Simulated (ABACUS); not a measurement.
TlBr:

```
Tl Br
1.0
     3.98000    0.00000    0.00000
     0.00000    3.98000    0.00000
     0.00000    0.00000    3.98000
Tl Br
1 1
Direct
  0.00000 0.00000 0.00000
  0.50000 0.50000 0.50000
```

- Program: ABACUS 3.10.1
- Task: single point
- Functional: PBE
- Potentials or basis: PseudoDojo NC SR 0.4.1 PBE standard
- Cutoff: 830 eV
- Density cutoff: 3320 eV
- Basis: plane waves
- k mesh: 7 × 7 × 7
- Occupations: fermi-dirac, width 0.05 eV
- Spin: no spin polarisation

On this cell: pressure 1.2 GPa; largest force zero by symmetry; band gap on the k mesh 2.30 eV, direct.

The same run follows on a disturbed copy (atoms moved at random, drawn with an rms of 0.05 Å):

```
Tl Br
1.0
     3.98000    0.00000    0.00000
     0.00000    3.98000    0.00000
     0.00000    0.00000    3.98000
Tl Br
1 1
Direct
  0.98422 0.00004 0.01290
  0.49228 0.49169 0.49911
```

**Question.** What changes?

**Answer.** The energy moves by +0.4 meV/atom; pressure 1.2 GPa; largest force 0.022 eV/Å; band gap on the k mesh 2.30 eV, direct.

Forces in eV/Å, atoms in the order of the input:
```
Tl   0.010 -0.010 -0.017
Br  -0.010  0.010  0.017
```

Caveats: spin-orbit coupling is left out, which as a rule narrows the gap of such compounds by several tenths of an eV; an odd mesh through Γ misses points on the zone boundary, where band edges often lie.

Run times: of two timed runs behind this (PBE single point; inputs of 2 atoms), the shorter took 3.6 s of wall time and the longer 22 s, on 4 MPI ranks of Intel Xeon 6975P-C (Granite Rapids). Launch command: `OMP_NUM_THREADS=1 mpirun -np 4 abacus > log`. The hosts were shared with other jobs.
